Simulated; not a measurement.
Fe:

```xyz
1
Lattice="-1.4430 1.4430 1.4430 1.4430 -1.4430 1.4430 1.4430 1.4430 -1.4430" Properties=species:S:1:pos:R:3 pbc="T T T"
Fe    0.0000    0.0000    0.0000
```

Base run:

| Property | Result |
| --- | --- |
| Program | unnamed code |
| Functional | PBE |
| Potentials or basis | built-in PAW |
| Cutoff | 420 eV (not typed: the program's choice for these potentials) |
| k mesh | 11 × 11 × 11 |
| Occupations | fermi-dirac, width 0.05 eV |
| Spin | collinear spin, ferromagnetic start |
| Starting moments | [6.0] μB |
| Fixed moment | 6 μB |

Its results: pressure 190.9 GPa; site moments Fe +5.01 μB.

Task: The run is repeated on the same cell with these changes: fixed moment from 6 μB to 3.8 μB; moments at the start from [6.0] to [3.8]. What comes out?

Result: Pressure 40.1 GPa; site moments Fe +3.53 μB.

Caveats: the pressure on the cell as given is tens of GPa; the total moment is fixed, so each spin has its own Fermi level; the thresholds are loose for stress.

Run times: of two timed runs behind this (PBE single point), the shorter took 1.1 s of wall time and the longer 1.2 s, on 2 threads of Arm Neoverse V2. The hosts were shared, and the program was a development build.
